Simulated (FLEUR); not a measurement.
# CdTe: equation of state with PBEsol

CdTe:

```xyz
4
Lattice="4.6333 0.0000 0.0000 -2.3166 4.0125 0.0000 0.0000 0.0000 7.6024" Properties=species:S:1:pos:R:3 pbc="T T T"
Te    2.3166    1.3375    6.6494
Te    0.0000    2.6750    2.8481
Cd    2.3166    1.3375    3.8040
Cd    0.0000    2.6750    0.0028
```

Measurements of this composition are mostly on another form, of space group No. 216.

```json
{
 "Program": "FLEUR MaX-R8.1 (later development tree)",
 "Task": "equation of state",
 "Functional": "PBEsol",
 "Potentials or basis": "all-electron",
 "Basis": "FLAPW",
 "Kmax": "4.3 1/bohr",
 "k mesh": "7 × 7 × 4",
 "Occupations": "fermi-dirac, width 0.05 eV",
 "Spin": "no spin polarisation",
 "Gmax": "13.3 1/bohr",
 "Muffin-tin radii": "Te 2.28, Cd 2.54 bohr",
 "lmax": "Te 9, Cd 10",
 "lnonsphr": "Te 9, Cd 10",
 "Local orbitals a species": "Te 6, Cd 5"
}
```

```yaml
Equilibrium_volume: 34.19 Å³/atom
Bulk_modulus_at_fixed_shape_and_positions: 41 GPa
Pressure_derivative_of_the_bulk_modulus: "4.7 (rough: it moves with the points fitted)"
```

Energy against volume, from the lowest point:
```
volume (Å³/atom)  energy (meV/atom)
          33.214               3.50
          33.921               0.00
          34.628               0.48
          35.334               4.37
          36.041              11.40
          36.748              21.12
          37.454              33.35
```

Caveat: the cell was scaled at fixed shape and fractional positions, which overstates the stiffness of a crystal with free parameters, most of all of layers and chains. The run has no spin-orbit coupling, so splittings on Te are missing.
